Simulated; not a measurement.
# TlBr: convergence with ecutfock ratio

Input of the first run (ecutfock ratio 1); the others differ in this setting and in those tied to it:

The input input.yaml:

```yaml
crystal:
  lattice:
    - [3.98, 0.0, 0.0]
    - [0.0, 3.98, 0.0]
    - [0.0, 0.0, 3.98]
  atoms:
    - { symbol: Tl, position: [0.0, 0.0, 0.0] }
    - { symbol: Br, position: [0.5, 0.5, 0.5] }
hamiltonian:
  xc: hse06
  pseudopotentials: { kind: nc }
kpoints:
  mp_grid: { grid: [4, 4, 4] }
scf:
  occupations: { method: fermi_dirac, width: 0.05 }
  exx: { ecutfock_ratio: 1 }
output:
  forces: true
  stress: true
  eigenvalues: true
```

Potentials or basis: NC.

The run is started by

```console
$ dft run input.yaml --threads 2 --pin off --max-ram 5632MiB --backend cpu --events-out ev --progress --plain --runs-dir out
```

Hardware: 2 threads of Intel(R) Xeon(R) Processor @ 2.50GHz (Skylake/Cascade Lake) (shared host).

```tsv
ecutfock ratio	energy less the tightest run, at zero smearing (meV/atom)	SCF cycles	CPU time (s)	peak memory (GiB)
1	-0.27	16	110	1.3
2	0.00	16	110	1.3
3	0.00	16	140	1.4
4	0.00	16	120	1.4
```

Against the tightest run, the energy stays within 1 meV/atom from 1 on. The tightest run that finished is the yardstick and may itself not be fully converged.

Caveat, for the tightest run too: spin-orbit coupling is left out, which as a rule narrows the gap of such compounds by several tenths of an eV.
